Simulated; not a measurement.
Working through a reaction energy of Na3ScF6 from NaF and ScF3

Program: the DFT code, driven from Python.

The cells in order, each with its output:

In [1]:
```python
from collections import Counter

import dft as az
import numpy as np
from pymatgen.analysis.reaction_calculator import ComputedReaction
from pymatgen.entries.computed_entries import ComputedEntry
```

In [2]:
```python
PHASES = {
    "Na3ScF6 Fm-3m": (
        [[0.0, 4.215315, 4.215315], [4.215315, 0.0, 4.215315], [4.215315, 4.215315, 0.0]],
        [
            ("Na", [0.75, 0.75, 0.75]),
            ("Na", [0.25, 0.25, 0.25]),
            ("Na", [0.5, 0.5, 0.5]),
            ("Sc", [0.0, 0.0, 0.0]),
            ("F", [0.760996, 0.239004, 0.239004]),
            ("F", [0.239004, 0.239004, 0.760996]),
            ("F", [0.239004, 0.760996, 0.760996]),
            ("F", [0.239004, 0.760996, 0.239004]),
            ("F", [0.760996, 0.239004, 0.760996]),
            ("F", [0.760996, 0.760996, 0.239004]),
        ],
    ),
    "NaF Fm-3m": (
        [[0.0, 2.32, 2.32], [2.32, 0.0, 2.32], [2.32, 2.32, 0.0]],
        [
            ("Na", [0.0, 0.0, 0.0]),
            ("F", [0.5, 0.5, 0.5]),
        ],
    ),
    "ScF3 Pm-3m": (
        [[4.01245, 0.0, 0.0], [0.0, 4.01245, 0.0], [0.0, 0.0, 4.01245]],
        [
            ("Sc", [0.0, 0.0, 0.0]),
            ("F", [0.5, 0.0, 0.0]),
            ("F", [0.0, 0.5, 0.0]),
            ("F", [0.0, 0.0, 0.5]),
        ],
    ),
}
```

In [3]:
```python
def build(vectors, sites):
    crystal = az.Crystal(lattice=az.Lattice.of(vectors))
    for symbol, position in sites:
        crystal = crystal.atom(symbol, position)
    return crystal


def run_phase(name, crystal):
    calc = crystal.calculation()
    calc = calc.functional("lda")
    calc = calc.basis(460).kpoints(spacing=0.3)
    calc = calc.occupations("fixed")
    calc = calc.stress()
    calc = calc.relax(force_tolerance=0.03, fix_cell=["shape"])
    return calc.run(threads=1, pin="off")
```

In [4]:
```python
def counts(outcome):
    return Counter(site.symbol for site in outcome.lattice.sites)
```

In [5]:
```python
def volume_per_atom(outcome):
    return abs(np.linalg.det(outcome.lattice.cell_ang)) / len(outcome.lattice.sites)
```

In [6]:
```python
phases = {name: build(*cell) for name, cell in PHASES.items()}
```

In [7]:
```python
done = {name: run_phase(name, crystal) for name, crystal in phases.items()}

entry = {name: ComputedEntry(dict(counts(o)), o.report["energy_sigma0_ev"]) for name, o in done.items()}
reaction = ComputedReaction([entry["NaF Fm-3m"], entry["ScF3 Pm-3m"]], [entry["Na3ScF6 Fm-3m"]])
reaction.normalize_to(entry["Na3ScF6 Fm-3m"].composition.reduced_composition)
print(reaction)
print("energy per formula unit of the product:", round(reaction.calculated_reaction_energy, 4), "eV")
for name, o in done.items():
    print(f"  {name:18s} {volume_per_atom(o):7.3f} A^3/atom")
```
```text
3 NaF + ScF3 -> Na3ScF6
energy per formula unit of the product: 0.8076 eV
  Na3ScF6 Fm-3m       13.458 A^3/atom
  NaF Fm-3m           11.410 A^3/atom
  ScF3 Pm-3m          15.679 A^3/atom
```

Reading the output:
- No spin polarisation was allowed.
- Atoms and volume are relaxed with the cell's shape held, which in cells of lower than cubic symmetry can hide stresses and shift volumes.
- The cells come from databases of deposited and of computed structures, and not all need be stable phases.
- The reactants and the product are the structures named, not necessarily the lowest of each compound, so sign and change of volume hang on that choice. A semilocal functional's error on such energies is often 0.05 to 0.1 eV an atom, and 0.1 to 0.3 eV against gases such as O2 or F2.
- Hardware and time: 45 s on 1 thread of Arm Neoverse V1 (shared host), peak memory 0.61 GiB.
